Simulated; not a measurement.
# Exchange in CrAgO2 by functional

```
CELL_PARAMETERS angstrom
1.49250 0.86170 6.17000
-1.49250 0.86170 6.17000
0.00000 -3.44678 12.34000
ATOMIC_POSITIONS crystal
Cr 0.50000 0.50000 0.25000
Ag 0.00000 0.00000 0.00000
O 0.11190 0.11190 0.05595
O 0.88810 0.88810 0.44405
Cr 0.50000 0.50000 0.75000
Ag 0.00000 0.00000 0.50000
O 0.11190 0.11190 0.55595
O 0.88810 0.88810 0.94405
```

The same starts (parallel, antiparallel patterns that fit this cell, and no moments) were run with plane-wave PAW DFT (atoms fixed, collinear spin, no spin-orbit coupling; 8×8×4 Γ-centred mesh, fermi-dirac occupations of width 0.050 eV) at these levels: PBE, 420 eV; PBE with U_eff = 3.5 eV on Cr d (all-electron-ortho-atomic projectors), 420 eV; r2SCAN, 500 eV.

Question: How do order, exchange and moments depend on the level?

Answer: The runs give, at zero smearing:

| level | lowest state | mean moment on Cr (μB) | parallel less best compensated antiparallel (meV per Cr) | gain over no moments (meV per Cr) |
| --- | --- | --- | --- | --- |
| PBE | antiparallel, compensated | 2.33 | +35 | 1347 |
| PBE + U | parallel moments | 2.49 | -0 | 3082 |
| r2SCAN | antiparallel, compensated | 2.41 | +12 | 2358 |

Site moments are taken in small spheres that don't touch (radius about 0.4 of the atom's shortest bond), so those of the magnetic atoms read low. Where they resolve the two orders, the levels favour antiparallel moments: the difference runs from -0 to +35 meV per Cr. The moment grows from 2.33 μB under PBE to 2.49 μB under PBE + U.

The cell is that of a Crystallography Open Database entry, unchanged but doubled along one cell vector so that moments can oppose.

Caveats: only orders that fit this cell were tried, so the true order may need a larger cell or canted moments; atoms and cell are held at the entry's values; differences under about 5 meV per magnetic atom weren't tested against a denser mesh or another U, and are taken as unresolved; the U is a value in common use, not computed for this crystal; the state without moments isn't the paramagnet, so the last column is no ordering energy, and a U inflates it; the entry's cell stands up to +7 GPa off zero pressure at these levels; the nearest magnetic atoms form triangles, which frustrates antiparallel coupling, so the true order may be non-collinear or need another cell.
